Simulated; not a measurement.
**Random displacements in Si**

All numbers below come from DFT LDA, scalar-relativistic, plane waves, PAW. The runs took a 420 eV cutoff, a Γ-centred 8×8×8 mesh and Gaussian smearing (0.15 eV). No spin polarisation. Energies are free energies at this smearing, counted from the undisturbed cell; pressure is positive in compression.

Zero of the scan (relaxed at this level; this form isn't the usual structure):

```
Si
1.0
    -3.28369    3.28369    3.28369
     3.28369   -3.28369    3.28369
     3.28369    3.28369   -3.28369
Si
8
Direct
  0.20448 0.20448 0.20448
  0.50000 0.00000 0.29552
  0.29552 0.50000 0.00000
  0.00000 0.29552 0.50000
  0.79552 0.79552 0.79552
  0.50000 0.00000 0.70448
  0.70448 0.50000 0.00000
  0.00000 0.70448 0.50000
```

The atoms are displaced (Å, in the unstrained cell):

```
atom ux uy uz
 Si1  -0.044   0.005  -0.066
 Si2  -0.029   0.028   0.032
 Si3   0.012   0.001   0.145
 Si4  -0.159   0.027  -0.059
 Si5   0.077   0.048  -0.023
 Si6   0.103  -0.053   0.046
 Si7   0.006  -0.074  -0.084
 Si8   0.034   0.017   0.007
```

Strain (Voigt, engineering shear): (0.0024, -0.0127, -0.0128, -0.0108, -0.0094, -0.0021).

(1) What are the energy change, the stress and the forces?

## Answers

(1) ΔE = 106.2 meV/atom; stress (xx, yy, zz, yz, xz, xy; compression positive) (5.75, 2.80, 6.59, 5.85, 1.36, 0.06) GPa.
| atom | Fx (eV/Å) | Fy | Fz |
| --- | --- | --- | --- |
| Si1 | 0.42 | 0.44 | 2.23 |
| Si2 | 0.94 | -0.48 | -0.33 |
| Si3 | 0.16 | -1.07 | -2.65 |
| Si4 | 1.57 | 0.61 | 0.74 |
| Si5 | -1.14 | -1.51 | -0.41 |
| Si6 | -1.98 | 0.60 | -0.77 |
| Si7 | 0.42 | 1.71 | 1.95 |
| Si8 | -0.38 | -0.29 | -0.75 |

Cost: 1 run of about 1.4 core-minutes, on AMD EPYC 7R43 (Zen 3) (shared hosts).